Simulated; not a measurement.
**LaGe (Cmcm): other levels of theory at one geometry**

An exercise on one series of results from a longer session: the logs are not shown, and one member is left open.

Method: DFT at several levels, plane waves, PAW.

1 further run of the same task is left out (it didn't finish).

**The structure to begin with**

The structure is orthorhombic, space group Cmcm (No. 63). Conventional cell: a = 4.587 Å, b = 13.898 Å, c = 6.781 Å, α = 90.00°, β = 90.00°, γ = 90.00°. La (site symmetry m2m) has 8 Ge at 3.17 to 3.34 Å and 5 La at 3.63 to 3.90 Å as nearest neighbours. La (site symmetry m2m) has 6 Ge at 3.18 to 3.19 Å as nearest neighbours. Ge (site symmetry m) is surrounded by 2 Ge at 2.65 to 2.85 Å.

Coordinates:

```xyz
8
Lattice="2.2937 -6.9488 0.0000 2.2937 6.9488 0.0000 0.0000 0.0000 6.7806" Properties=species:S:1:pos:R:3 pbc="T T T"
La    2.2937   -6.2954    5.0854
La    2.2937    6.2954    1.6951
La    2.2937   -3.8117    1.6951
La    2.2937    3.8117    5.0854
Ge    2.2937   -1.3750    3.7602
Ge    2.2937    1.3750    0.3699
Ge    2.2937    1.3750    3.0203
Ge    2.2937   -1.3750    6.4106
```

An earlier run at PBE left this cell at 27.018 Å³/atom and 0.00 GPa (8×8×4 mesh), no gap.

Levels to run: PBE+SOC; r²SCAN; PBEsol; LDA. Hardware: 4 threads of Intel Xeon Platinum 8488C (Sapphire Rapids), shared host.

Set-up of the first run:

File input.yaml:

```yaml
crystal:
  lattice:
    - [2.2937089009, -6.9488191414, 0.0]
    - [2.2937089009, 6.9488191414, 0.0]
    - [0.0, 0.0, 6.780576957]
  atoms:
    - { symbol: La, position: [0.9529807071, 0.0470192929, 0.75] }
    - { symbol: La, position: [0.0470192929, 0.9529807071, 0.25] }
    - { symbol: La, position: [0.7742701269, 0.2257298731, 0.25] }
    - { symbol: La, position: [0.2257298731, 0.7742701269, 0.75] }
    - { symbol: Ge, position: [0.5989352571, 0.4010647429, 0.554559304] }
    - { symbol: Ge, position: [0.4010647429, 0.5989352571, 0.054559304] }
    - { symbol: Ge, position: [0.4010647429, 0.5989352571, 0.445440696] }
    - { symbol: Ge, position: [0.5989352571, 0.4010647429, 0.945440696] }
basis:
  ecutwfc: 420
  ecutrho_ratio: 4
kpoints:
  mp_grid: { grid: [8, 8, 4] }
hamiltonian:
  xc: pbe
scf:
  occupations: { method: gaussian, width: 0.05 }
output:
  forces: true
  stress: true
  eigenvalues: true
  populations: true
  hubbard: { sites: [{ species: La, l: f }] }
  dos: { projected: true, de: 0.02 }
  write_density: true
  write_potential: true
  elf: true
  volumetric_format: npy
magnetization:
  noncollinear: true
  spin_orbit: true
```

Started as:

```bash
dft run input.yaml --threads 4 --pin off --max-ram 8192MiB --backend cpu --events-out ev --progress --plain --runs-dir out
```

Steps of the session up to this table: PBE+SOC; r²SCAN; PBEsol; LDA.

One table of the session follows, with a row left open; its other results are not shown here.

```
  level  pressure (GPa)
    PBE             0.0
    LDA            -4.6
 PBEsol               ?
PBE+SOC             0.0
 r²SCAN            -0.2
```

Estimate the missing values for PBEsol.

**Answer.** pressure (GPa): -2.9. In the column «pressure (GPa)» it lies between LDA (-4.6) and r²SCAN (-0.2).

The pressure runs from -4.6 GPa (LDA) to 0.0 GPa (PBE); a negative pressure means that level wants a smaller cell, a positive one a larger cell. Total energies of different levels have different zeros and can't be compared.

Wall times with 8 atoms in the input: LDA single point, 16 s; PBEsol single point, 18 s; r2SCAN single point, 34 s; PBE single point, 62 s; PBE single point with spin-orbit coupling, 2.8 min. They ran on 4 threads of Intel Xeon Platinum 8488C (Sapphire Rapids). The times give a sense of scale, and aren't a controlled comparison. The machines were shared, and the program was a development build.
